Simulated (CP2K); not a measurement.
Runs of CP2K 2026.2 on NiH. It takes space group Fm-3m (No. 225, cubic). The conventional cell has a = 3.677 Å, b = 3.677 Å, c = 3.677 Å, α = 90.00°, β = 90.00°, γ = 90.00°. Ni (site symmetry m-3m) has 6 H at 1.84 Å as nearest neighbours. H (site symmetry m-3m) has 6 Ni at 1.84 Å as nearest neighbours. The cell comes from a database or a generator and needn't be the stable form of this composition.

```csv
task,level,points a segment of the path (NPOINTS),bands added on the path,pressure (GPa),moment (μB)
single point,AM05,-,-,-2.0,0.00
single point,revPBE,-,-,12.3,0.00
single point,OLYP,-,-,(a),0.00
band structure,MS2,10,2,-0.7,0.00
band structure,PBEsol,10,2,-0.7,0.00
band structure,LDA,10,2,-7.5,0.00
```

Alike in all rows: potentials or basis GTH_POTENTIALS Ni GTH-PBE-q18; POTENTIAL_UZH H GTH-PBE-q1; TZVP-MOLOPT-SR-GTH, TZVP-MOLOPT-PBE-GTH basis; spin collinear, ferromagnetic start; cell as given; k mesh 12 × 12 × 12; smearing fermi-dirac 0.05 eV.

Fill in the values left out.

(a) 6.7.

Caveats: the potentials were made for another functional, which shifts forces and pressure; the basis of atomic orbitals isn't converged, which shifts pressures, moduli and gaps.

Runs at the PBE level aren't shown here.

Wall times with 2 atoms in the input: LDA band structure, 2.6 min; PBEsol band structure, 2.8 min; AM05 single point, 2.8 min; OLYP single point, 3 min; revPBE single point, 3.1 min; MS2 band structure, 6.6 min. They ran on one thread of Arm Neoverse V2. Each time covers all that its run computed. The hosts were shared with other jobs.
